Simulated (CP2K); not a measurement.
# HgS (F-43m) in CP2K: settings compared

Aim: see how the results for HgS move with the level of theory and the settings. Levels: PBE, LDA, PBEsol, r2SCAN. Tasks: band structure.

Everything below comes from runs of CP2K 2026.2. Logs are shortened: lines on timing, memory, paths and dates and some standing lists are left out, and cuts for length are marked.

## Step 1: Starting point

It takes space group F-43m (No. 216, cubic). The conventional cell has a = 5.852 Å, b = 5.852 Å, c = 5.852 Å, α = 90.00°, β = 90.00°, γ = 90.00°. Around Hg (site symmetry -43m) lie 4 S at 2.53 Å. S (site symmetry -43m) is surrounded by 4 Hg at 2.53 Å.

Measurements of this composition are mostly on another form, of space group No. 152.

## Step 2: Band structure, PBE

Input file hgs_bands.inp:

```
&GLOBAL
  PROJECT hgs_bands
  RUN_TYPE ENERGY_FORCE
  PRINT_LEVEL LOW
&END GLOBAL
&FORCE_EVAL
  METHOD QS
  STRESS_TENSOR ANALYTICAL
  &DFT
    BASIS_SET_FILE_NAME BASIS_MOLOPT_UZH
    POTENTIAL_FILE_NAME POTENTIAL_UZH
    &MGRID
      CUTOFF 450
      REL_CUTOFF 60
      NGRIDS 5
    &END MGRID
    &QS
      METHOD GPW
      EPS_DEFAULT 1.0E-9
    &END QS
    &KPOINTS
      SCHEME MONKHORST-PACK 8 8 8
      GAMMA_CENTERED T
      SYMMETRY T
      SYMMETRY_BACKEND SPGLIB
    &END KPOINTS
    &SCF
      SCF_GUESS ATOMIC
      EPS_SCF 1.0E-6
      MAX_SCF 100
      ADDED_MOS 10
      CHOLESKY OFF
      EPS_EIGVAL 1.0E-7
      &DIAGONALIZATION ON
        ALGORITHM STANDARD
      &END DIAGONALIZATION
      &MIXING ON
        METHOD BROYDEN_MIXING
        ALPHA 0.4
        BETA 1.5
        NBUFFER 8
      &END MIXING
      &SMEAR ON
        METHOD FERMI_DIRAC
        ELECTRONIC_TEMPERATURE 580.23
      &END SMEAR
    &END SCF
    &XC
      &XC_FUNCTIONAL PBE
      &END XC_FUNCTIONAL
    &END XC
    &PRINT
      &KPOINTS ON
      &END KPOINTS
      &MULLIKEN ON
      &END MULLIKEN
      &MO ON
        ENERGIES T
        OCCUPATION_NUMBERS T
        &EACH
          QS_SCF 0
        &END EACH
        ADD_LAST NUMERIC
      &END MO
      &BAND_STRUCTURE
        FILE_NAME bands.bs
        ADDED_MOS 4
        &KPOINT_SET
          UNITS B_VECTOR
          NPOINTS 10
          SPECIAL_POINT GAMMA 0.00000000 0.00000000 0.00000000
          SPECIAL_POINT X 0.50000000 0.00000000 0.50000000
          SPECIAL_POINT W 0.50000000 0.25000000 0.75000000
          SPECIAL_POINT K 0.37500000 0.37500000 0.75000000
          SPECIAL_POINT GAMMA 0.00000000 0.00000000 0.00000000
          SPECIAL_POINT L 0.50000000 0.50000000 0.50000000
          SPECIAL_POINT U 0.62500000 0.25000000 0.62500000
          SPECIAL_POINT W 0.50000000 0.25000000 0.75000000
          SPECIAL_POINT L 0.50000000 0.50000000 0.50000000
          SPECIAL_POINT K 0.37500000 0.37500000 0.75000000
        &END KPOINT_SET
        &KPOINT_SET
          UNITS B_VECTOR
          NPOINTS 10
          SPECIAL_POINT U 0.62500000 0.25000000 0.62500000
          SPECIAL_POINT X 0.50000000 0.00000000 0.50000000
        &END KPOINT_SET
      &END BAND_STRUCTURE
    &END PRINT
  &END DFT
  &SUBSYS
    &CELL
      A 4.1377767515 0.0000000000 0.0000000000
      B 2.0688883757 3.5834197820 0.0000000000
      C 2.0688883757 1.1944732607 3.3784805702
      PERIODIC XYZ
    &END CELL
    &COORD
      Hg  0.0000000000 0.0000000000 0.0000000000
      S   6.2066651272 3.5834197820 2.5338604276
    &END COORD
    &KIND Hg
      BASIS_SET TZVP-MOLOPT-PBE-GTH-q12
      POTENTIAL GTH-PBE-q12
    &END KIND
    &KIND S
      BASIS_SET TZVP-MOLOPT-PBE-GTH-q6
      POTENTIAL GTH-PBE-q6
    &END KIND
    &PRINT
      &ATOMIC_COORDINATES ON
      &END ATOMIC_COORDINATES
      &CELL ON
      &END CELL
    &END PRINT
  &END SUBSYS
  &PRINT
    &FORCES ON
    &END FORCES
    &STRESS_TENSOR ON
    &END STRESS_TENSOR
  &END PRINT
&END FORCE_EVAL
```

Potentials or basis: POTENTIAL_UZH Hg GTH-PBE-q12, S GTH-PBE-q6; TZVP-MOLOPT-PBE-GTH basis.

Command:

```bash
$ OMP_NUM_THREADS=2 cp2k.psmp -i hgs_bands.inp -o hgs_bands.out
```

hgs_bands.out:

```text

 CP2K| version string:                                       CP2K version 2026.2
 CP2K| Input file name                                             hgs_bands.inp

 GLOBAL| Force Environment number                                              1
 GLOBAL| Basis set file name                                    BASIS_MOLOPT_UZH
 GLOBAL| Potential file name                                       POTENTIAL_UZH
 GLOBAL| MM Potential file name                                     MM_POTENTIAL
 GLOBAL| Coordinate file name                                      __STD_INPUT__
 GLOBAL| Method name                                                        CP2K
 GLOBAL| Project name                                                  hgs_bands
 GLOBAL| Run type                                                   ENERGY_FORCE
 GLOBAL| FFT library                                                       FFTW3
[... 5 lines left out ...]
 GLOBAL| Global print level                                                  LOW
 GLOBAL| Total number of message passing processes                             1
 GLOBAL| Number of threads for this process                                    2
 GLOBAL| CPU model name                                                  UNKNOWN

 CELL| Volume [angstrom^3]:                                            50.094053
 CELL| Vector a [angstrom]:       4.138     0.000     0.000   |a| =     4.137777
 CELL| Vector b [angstrom]:       2.069     3.583     0.000   |b| =     4.137777
 CELL| Vector c [angstrom]:       2.069     1.194     3.378   |c| =     4.137777
 CELL| Angle (b,c), alpha [degree]:                                    60.000000
 CELL| Angle (a,c), beta  [degree]:                                    60.000000
 CELL| Angle (a,b), gamma [degree]:                                    60.000000
 CELL| Numerically orthorhombic:                                              NO
 CELL| Periodicity                                                           XYZ

 CELL_REF| Volume [angstrom^3]:                                        50.094053
 CELL_REF| Vector a [angstrom     4.138     0.000     0.000   |a| =     4.137777
 CELL_REF| Vector b [angstrom     2.069     3.583     0.000   |b| =     4.137777
 CELL_REF| Vector c [angstrom     2.069     1.194     3.378   |c| =     4.137777
 CELL_REF| Angle (b,c), alpha [degree]:                                60.000000
 CELL_REF| Angle (a,c), beta  [degree]:                                60.000000
 CELL_REF| Angle (a,b), gamma [degree]:                                60.000000
 CELL_REF| Numerically orthorhombic:                                          NO
 CELL_REF| Periodicity                                                       XYZ
[... 9 lines left out ...]
 TOTAL NUMBERS AND MAXIMUM NUMBERS

  Total number of            - Atomic kinds:                                   2
                             - Atoms:                                          2
                             - Shell sets:                                     2
                             - Shells:                                        17
                             - Primitive Cartesian functions:                 10
                             - Cartesian basis functions:                     58
                             - Spherical basis functions:                     51

  Maximum angular momentum of- Orbital basis functions:                        3
                             - Local part of the GTH pseudopotential:          0
                             - Non-local part of the GTH pseudopotential:      4

 MODULE QUICKSTEP: ATOMIC COORDINATES IN ANGSTROM

   Atom Kind Element         X             Y             Z       Z(eff)     Mass
      1    1 Hg   80      0.000000      0.000000      0.000000  12.0000 200.5900
      2    2 S    16      6.206665      3.583420      2.533860   6.0000  32.0650

 SCF PARAMETERS         Density guess:                                    ATOMIC
[... 9 lines left out ...]
                        --------------------------------------------------------
                        level_shift [a.u.]:                             0.000000
                        added MOs                                        10    0
                        --------------------------------------------------------
                        Mixing method:                            BROYDEN_MIXING
[... 11 lines left out ...]
 *******************************************************************************
 BRILLOUIN| K-point scheme                                        Monkhorst-Pack
 BRILLOUIN| K-Point grid                                             8    8    8
 BRILLOUIN| Gamma-centered k-point mesh                                     ON
 BRILLOUIN| K-point symmetry accuracy                               0.100000E-05
 BRILLOUIN| K-Point point group symmetrization                                ON
 BRILLOUIN| Symmetry backend                                             SPGLIB
 BRILLOUIN| Symmetry reduction method                                    SPGLIB
 BRILLOUIN| Wavefunction type                                            COMPLEX
 BRILLOUIN| List of Kpoints [2 Pi/Bohr]                                       29
 BRILLOUIN| Number           Weight            X              Y              Z
 BRILLOUIN|     1           0.01562       -0.37500       -0.37500       -0.37500
 BRILLOUIN|     2           0.04688       -0.37500       -0.37500       -0.25000
 BRILLOUIN|     3           0.04688       -0.37500       -0.37500       -0.12500
 BRILLOUIN|     4           0.01172       -0.37500       -0.37500        0.00000
 BRILLOUIN|     5           0.04688       -0.37500       -0.37500        0.12500
 BRILLOUIN|     6           0.02344       -0.37500       -0.37500        0.25000
[... 21 lines left out ...]
 BRILLOUIN|    28           0.00781        0.00000        0.00000        0.50000
 BRILLOUIN|    29           0.00586        0.00000        0.50000        0.50000
 *******************************************************************************

 Extrapolation method: initial_guess

 Number of electrons:                                                         18
 Number of occupied orbitals:                                                  9
 Number of molecular orbitals:                                                19

 Number of orbital functions:                                                 51
 Number of independent orbital functions:                                     51

 SCF WAVEFUNCTION OPTIMIZATION

  Step     Update method      Time    Convergence         Total energy    Change
  ------------------------------------------------------------------------------
     1 NoMix/Diag. 0.40E+00    1.3     1.49367700       -51.4452562480 -5.14E+01
     2 Broy./Diag. 0.40E+00    1.0     0.06160148       -51.4365276033  8.73E-03
     3 Broy./Diag. 0.40E+00    1.0     0.12868881       -51.3797612728  5.68E-02
     4 Broy./Diag. 0.40E+00    1.0     0.00290243       -51.3455039281  3.43E-02
     5 Broy./Diag. 0.40E+00    1.0     0.00143761       -51.3428483465  2.66E-03
     6 Broy./Diag. 0.40E+00    1.0     0.00169163       -51.3312665885  1.16E-02
     7 Broy./Diag. 0.40E+00    1.0     0.00030519       -51.3253650064  5.90E-03
     8 Broy./Diag. 0.40E+00    1.1     0.00049133       -51.3274447844 -2.08E-03
     9 Broy./Diag. 0.40E+00    1.0     0.00012554       -51.3291710182 -1.73E-03
    10 Broy./Diag. 0.40E+00    1.0     0.00003047       -51.3287596645  4.11E-04
    11 Broy./Diag. 0.40E+00    1.0     0.00000958       -51.3286535410  1.06E-04
    12 Broy./Diag. 0.40E+00    1.0     0.00000109       -51.3286731786 -1.96E-05
    13 Broy./Diag. 0.40E+00    1.1     0.00000243       -51.3286695316  3.65E-06
    14 Broy./Diag. 0.40E+00    1.0     0.00000067       -51.3286661391  3.39E-06

  *** SCF run converged in    14 steps ***

  Electronic density on regular grids:        -17.9999999944        0.0000000056
  Core density on regular grids:               17.9999999787       -0.0000000213
  Total charge density on r-space grids:       -0.0000000157
  Total charge density g-space grids:          -0.0000000157

  Overlap energy of the core charge distribution:               0.00000000081817
  Self energy of the core charge distribution:                -95.43622678994531
  Core Hamiltonian energy:                                     27.36835716953618
  Hartree energy:                                              24.96087739421846
  Exchange-correlation energy:                                 -8.22165139769577
  Electronic entropic energy:                                  -0.00002251599142
  Fermi energy:                                                 0.16444551310237

  Total energy:                                               -51.32866613905470
  Total energy (extrapolated to T->0):                        -51.32865488105899

 MO| EIGENVALUES AND OCCUPATION NUMBERS FOR K POINT 1
 MO|
 MO|  Index      Eigenvalue [a.u.]        Eigenvalue [eV]             Occupation
 MO|      1              -0.310189              -8.440666               2.000000
 MO|      2              -0.093181              -2.535583               2.000000
 MO|      3              -0.093181              -2.535581               2.000000
 MO|      4              -0.077394              -2.105995               2.000000
 MO|      5              -0.064333              -1.750601               2.000000
 MO|      6              -0.064333              -1.750600               2.000000
[... 11 lines left out ...]
 MO|     18               0.782667              21.297462               0.000000
[... 316 lines left out ...]
 MO|      5              -0.064275              -1.749021               2.000000
 MO|      6              -0.060752              -1.653156               2.000000
[... 11 lines left out ...]
 MO|     18               0.756087              20.574164               0.000000
 MO|     19               0.815538              22.191927               0.000000
 MO| Sum:                                                              18.000000
 MO| E(Fermi):            0.164446 a.u.          4.474790 eV

 [... the levels of further k-points ...]

 !-----------------------------------------------------------------------------!
                     Mulliken Population Analysis

 #  Atom  Element  Kind  Atomic population                           Net charge
       1     Hg       1         11.372852                              0.627148
       2     S        2          6.627148                             -0.627148
 # Total charge                             18.000000                 -0.000000

 !-----------------------------------------------------------------------------!

 KPOINTS| Band Structure Calculation
 KPOINTS| Number of k-point sets                                               2
 KPOINTS| Number of added MOs/bands                                            4
 KPOINTS| Number of k-points in set    1                                      91
 KPOINTS| In units of b-vector [2pi/Bohr]
 KPOINTS| Special point     1       GAMMA     0.000000     0.000000     0.000000
 KPOINTS| Special point     2           X     0.500000     0.000000     0.500000
 KPOINTS| Special point     3           W     0.500000     0.250000     0.750000
 KPOINTS| Special point     4           K     0.375000     0.375000     0.750000
 KPOINTS| Special point     5       GAMMA     0.000000     0.000000     0.000000
 KPOINTS| Special point     6           L     0.500000     0.500000     0.500000
 KPOINTS| Special point     7           U     0.625000     0.250000     0.625000
 KPOINTS| Special point     8           W     0.500000     0.250000     0.750000
 KPOINTS| Special point     9           L     0.500000     0.500000     0.500000
 KPOINTS| Special point    10           K     0.375000     0.375000     0.750000
 KPOINTS| Number of k-points in set    2                                      11
 KPOINTS| In units of b-vector [2pi/Bohr]
 KPOINTS| Special point     1           U     0.625000     0.250000     0.625000
 KPOINTS| Special point     2           X     0.500000     0.000000     0.500000

 ENERGY| Total FORCE_EVAL ( QS ) energy [hartree]            -51.328663678270793

 FORCES| Atomic forces [hartree/bohr]
 FORCES|   Atom     x               y               z               |f|
 FORCES|      1 -8.15620347E-10 -1.14130767E-08 -2.61733404E-08   2.85651414E-08
 FORCES|      2  7.59356003E-10  1.13805313E-08  2.61503047E-08   2.85294856E-08
 FORCES| Sum    -5.62643440E-11 -3.25454132E-11 -2.30357394E-11
 FORCES| Total atomic force                                       6.89603191E-11

 STRESS| Analytical stress tensor [bar]
 STRESS|                        x                   y                   z
 STRESS|      x        5.07085009475E+04  -2.40483019203E-03   5.62880445710E-03
 STRESS|      y       -2.40483019203E-03   5.07085232002E+04  -2.33659871215E-02
 STRESS|      z        5.62880445710E-03  -2.33659871215E-02   5.07086015802E+04
 STRESS| 1/3 Trace                                             5.07085419093E+04
 STRESS| Determinant                                           1.30389724775E+14

 STRESS| Eigenvectors and eigenvalues of the analytical stress tensor [bar]
 STRESS|                        1                   2                   3
 STRESS| Eigenvalues   5.07085005633E+04   5.07085168048E+04   5.07086083597E+04
 STRESS|      x           0.997127386136     -0.050577048206      0.056382071725
 STRESS|      y           0.063814453558      0.961952668126     -0.265659142139
 STRESS|      z          -0.040800629092      0.268493997102      0.962416896249
```

Wall time 18 s (2 threads of Arm Neoverse V2, shared host); peak memory 0.29 GiB.

Results:

```
Free energy            : -1396.7240 eV
Pressure               : 5.1 GPa
Band gap on the k mesh : none (metal or under the smearing width)
Mulliken charges       : Hg +0.63; S -0.63 e
```

Levels at the corners of the path, in eV from the Fermi level:
```
point  band 7  band 8  band 9  band 10  band 11  band 12
    Γ   -0.50   -0.06   -0.06    -0.06     5.98     5.98
    X   -4.94   -2.41   -2.41     3.20     3.40     8.55
    W   -5.23   -2.91   -2.40     3.79     5.32     6.78
    K   -5.18   -2.96   -1.96     3.30     4.70     8.20
    Γ   -0.50   -0.06   -0.06    -0.06     5.98     5.98
    L   -5.60   -1.05   -1.05     1.55     6.75     6.75
    U   -5.18   -2.96   -1.96     3.30     4.70     8.20
    W   -5.23   -2.91   -2.40     3.79     5.32     6.78
    L   -5.60   -1.05   -1.05     1.55     6.75     6.75
    K   -5.18   -2.96   -1.96     3.30     4.70     8.20
    U   -5.18   -2.96   -1.96     3.30     4.70     8.20
    X   -4.94   -2.41   -2.41     3.20     3.40     8.55
```

Caveat: Mulliken charges move with the basis; spin-orbit coupling is left out, which moves the levels of the heavy elements; the basis of atomic orbitals isn't converged, which shifts pressures, moduli and gaps.

## Step 3: Band structure, PBE

hgs_bands.inp: that of step 2 with these lines changed.

```diff
@@ -14,3 +14,3 @@
       REL_CUTOFF 60
-      NGRIDS 5
+      NGRIDS 4
     &END MGRID
@@ -44,3 +44,3 @@
         METHOD FERMI_DIRAC
-        ELECTRONIC_TEMPERATURE 580.23
+        ELECTRONIC_TEMPERATURE [K] 1160.452
       &END SMEAR
@@ -66,6 +66,6 @@
         FILE_NAME bands.bs
-        ADDED_MOS 4
+        ADDED_MOS 6
         &KPOINT_SET
           UNITS B_VECTOR
-          NPOINTS 10
+          NPOINTS 8
           SPECIAL_POINT GAMMA 0.00000000 0.00000000 0.00000000
@@ -83,3 +83,3 @@
           UNITS B_VECTOR
-          NPOINTS 10
+          NPOINTS 8
           SPECIAL_POINT U 0.62500000 0.25000000 0.62500000
@@ -92,5 +92,4 @@
     &CELL
-      A 4.1377767515 0.0000000000 0.0000000000
-      B 2.0688883757 3.5834197820 0.0000000000
-      C 2.0688883757 1.1944732607 3.3784805702
+      ABC 4.1377767515 4.1377767515 4.1377767515
+      ALPHA_BETA_GAMMA 59.9999999997 60.0000000004 60.0000000007
       PERIODIC XYZ
@@ -98,4 +97,5 @@
     &COORD
+      SCALED
       Hg  0.0000000000 0.0000000000 0.0000000000
-      S   6.2066651272 3.5834197820 2.5338604276
+      S   0.7500000000 0.7500000000 0.7500000000
     &END COORD
```

Potentials or basis: POTENTIAL_UZH Hg GTH-PBE-q12, S GTH-PBE-q6; TZVP-MOLOPT-PBE-GTH basis.

Command:

```bash
$ OMP_NUM_THREADS=2 cp2k.psmp -i hgs_bands.inp -o hgs_bands.out
```

It took 18 s on 2 threads of Arm Neoverse V2, shared host; peak memory 0.29 GiB.

Results (log left out):

* Free energy: -1396.7247 eV
* Pressure: 5.1 GPa
* Band gap on the k mesh: none (metal or under the smearing width)
* Mulliken charges: Hg +0.63; S -0.63 e

Levels at the corners of the path, in eV from the Fermi level:
```tsv
point	band 5	band 6	band 7	band 8	band 9	band 10	band 11	band 12	band 13	band 14
Γ	-6.41	-6.41	-0.64	-0.20	-0.20	-0.20	5.83	5.83	5.83	12.34
X	-6.25	-5.98	-5.08	-2.56	-2.56	3.06	3.25	8.41	10.21	10.21
W	-6.48	-5.63	-5.37	-3.05	-2.55	3.65	5.17	6.63	7.87	10.54
K	-6.33	-5.77	-5.33	-3.10	-2.11	3.16	4.56	8.06	8.51	9.11
Γ	-6.41	-6.41	-0.64	-0.20	-0.20	-0.20	5.83	5.83	5.83	12.34
L	-6.34	-6.01	-5.75	-1.19	-1.19	1.40	6.61	6.61	6.75	11.08
U	-6.33	-5.77	-5.33	-3.10	-2.11	3.16	4.56	8.06	8.51	9.11
W	-6.48	-5.63	-5.37	-3.05	-2.55	3.65	5.17	6.63	7.87	10.54
L	-6.34	-6.01	-5.75	-1.19	-1.19	1.40	6.61	6.61	6.75	11.08
K	-6.33	-5.77	-5.33	-3.10	-2.11	3.16	4.56	8.06	8.51	9.11
U	-6.33	-5.77	-5.33	-3.10	-2.11	3.16	4.56	8.06	8.51	9.11
X	-6.25	-5.98	-5.08	-2.56	-2.56	3.06	3.25	8.41	10.21	10.21
```

Caveat: Mulliken charges move with the basis; spin-orbit coupling is left out, which moves the levels of the heavy elements; the basis of atomic orbitals isn't converged, which shifts pressures, moduli and gaps.

(Part 1 of 3 ends here.)
